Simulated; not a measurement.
Stiffness of compounds in space group Pm-3m

The calculation used DFT, PBE, all-electron LAPW, scalar-relativistic.

All compounds have space group Pm-3m with 2 atoms in the primitive cell. V0, B0 and B0′ come from third-order Birch–Murnaghan fits to pressures at five volumes, with shape and internal coordinates held; prototypes and MP cells needn't be known phases. Spin-polarised runs start from parallel moments; other orders may lie lower.

Where a row has no spin, whether a magnetic state lies lower isn't shown here.

No spin–orbit coupling, which matters for the heavy atoms here.

TiPd: Ti 1b (0.500 0.500 0.500), Pd 1a (0.000 0.000 0.000); COD 1523469, reported; 13×13×13 mesh, smearing 0.08 eV; no spin
LiAg: Li 1a (0.000 0.000 0.000), Ag 1b (0.500 0.500 0.500); COD 9008815, reported; 13×13×13 mesh, smearing 0.05 eV; no spin
VRu: V 1b (0.500 0.500 0.500), Ru 1a (0.000 0.000 0.000); COD 1527980, reported; 11×11×11 mesh, smearing 0.08 eV; polarised, ending at 0.4 μB
TiNi: Ti 1b (0.500 0.500 0.500), Ni 1a (0.000 0.000 0.000); COD 1100132, reported; 12×12×12 mesh, smearing 0.05 eV; polarised, ending at 0.0 μB
AlNi: Al 1a (0.000 0.000 0.000), Ni 1b (0.500 0.500 0.500); COD 9008802, reported; 14×14×14 mesh, smearing 0.03 eV; polarised, ending at 0.0 μB
LiPb: Li 1b (0.500 0.500 0.500), Pb 1a (0.000 0.000 0.000); COD 1522614, reported, may be off; 10×10×10 mesh, smearing 0.03 eV; no spin

| compound | V0 (Å³/atom) | B0 (GPa) | B0′ | cell moment (μB) |
| --- | --- | --- | --- | --- |
| TiPd | 16.03 | 152 | 4.6 | – |
| LiAg | 16.04 | 42 | 4.8 | – |
| VRu | 13.59 | 241 | 4.7 | 0.4 |
| TiNi | 13.64 | 159 | 4.2 | 0.0 |
| AlNi | ? | 159 | 4.3 | 0.0 |
| LiPb | ? | ? | 4.8 | – |

What belongs in the row "LiPb", column "V0 (Å³/atom)"?

22.71.

Fill in "V0 (Å³/atom)" for the row "AlNi".

12.11.

What belongs in the row "LiPb", column "B0 (GPa)"?

32.

Time and hardware: 30 timed runs behind this (inputs of 2 atoms) took 8 to 77 s of wall time each (median 27 s), on one thread of Arm Neoverse V2 (where recorded). Launch command of the longest: `dft run input.yaml --threads 1 --pin off --max-ram 3072MiB --backend cpu --events-out ev --progress --plain --runs-dir out`. Some hosts were shared, and the program was a development build.
